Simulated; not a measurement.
Space group Pm-3m (No. 221). a = 4.179 Å, b = 4.179 Å, c = 4.179 Å, α = 90.00°, β = 90.00°, γ = 90.00°
```tsv
atom	site	symmetry	x	y	z
Ti	3c	4/mm.m	0.5000	0.5000	0.0000
Al	1a	m-3m	0.0000	0.0000	0.0000
C	1b	m-3m	0.5000	0.5000	0.5000
```

Equation of state of this Ti₃AlC structure (not necessarily the ground state), with shape and atoms relaxed at each volume where symmetry leaves them free. It has no gap at any of these volumes. These are results of DFT PBE, scalar-relativistic, plane waves, PAW, not measurements.

Cutoff 420 eV; k points 10×10×10 on the computed 5-atom cell (Γ-centred); Gaussian smearing, width 0.10 eV; no spin polarisation.

| V (Å³/atom) | E − E(largest V) (meV/atom) | P (GPa) |
| --- | --- | --- |
| 12.843 | 64.26 | 25.24 |
| 13.281 | 6.30 | 17.43 |
| 13.719 | -31.86 | 10.72 |
| 14.157 | -53.01 | 4.96 |
| 14.595 | -59.54 | 0.00 |
| 15.032 | -53.51 | -4.26 |
| 15.470 | -36.67 | -7.92 |
| 16.054 | 0.00 | -12.01 |

Problem. Fit a third-order Birch–Murnaghan equation, E = E0 + (9V0B0/16)·[(x − 1)³B0' + (x − 1)²(6 − 4x)] with x = (V0/V)^(2/3), to E(V).

Solution. V0 = 14.59 Å³/atom, B0 = 153 GPa, B0' = 4.0.

It was relaxed from a Materials Project cell.

Timing: one of the runs behind this, the PBE cell relaxation (5 atoms in its input), took 27 s on one thread of Arm Neoverse V2, with a peak memory of 0.4 GiB. The command was `dft run input.yaml --threads 1 --pin off --max-ram 2560MiB --backend cpu --events-out ev --progress --plain --runs-dir out`. The host was shared, so the time is rough. The program was a development build.
